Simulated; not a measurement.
Space group Cmmm (No. 65). a = 6.379 Å, b = 6.497 Å, c = 2.987 Å, α = 90.00°, β = 90.00°, γ = 90.00°
| atom | site | symmetry | x | y | z |
| --- | --- | --- | --- | --- | --- |
| Ta | 2a | mmm | 0.0000 | 0.0000 | 0.0000 |
| Al | 2c | mmm | 0.5000 | 0.0000 | 0.5000 |
| O | 4g | 2mm | 0.6917 | 0.0000 | 0.0000 |
| O | 4j | m2m | 0.5000 | 0.7013 | 0.5000 |

Equation of state of this TaAlO4 structure (not necessarily the ground state), with shape and atoms relaxed at each volume where symmetry leaves them free. These are results of an electronic-structure code, DFT r2SCAN, scalar-relativistic, plane waves, PAW, not measurements.

Settings: cutoff 500 eV, Γ-centred mesh 6×6×10 on the computed 6-atom cell, Gaussian smearing of 0.02 eV; no spin polarisation.

```
V (Å³/atom) E − E(largest V) (meV/atom) P (GPa) gap on mesh (eV)
      9.697                         7.25    16.79              2.42
     10.007                       -16.10     7.65              2.40
     10.316                       -23.27     0.02              2.41
     10.626                       -17.04    -6.24              2.43
     10.935                         0.00   -11.15              2.47
```

Problem. Fit a third-order Birch–Murnaghan equation to E(V).

Solution. V0 = 10.32 Å³/atom, B0 = 229 GPa, B0' = 5.7.

Spin-orbit coupling is left out, which matters for the bands of heavy elements.

Wall times with 6 atoms in the input, where recorded: r2SCAN fixed-volume relaxation (4 runs), 97 s to 1.8 min each; r2SCAN cell relaxation, 1.8 min. They ran on one thread (processor not recorded). This isn't a like-for-like benchmark. The program was a development build.
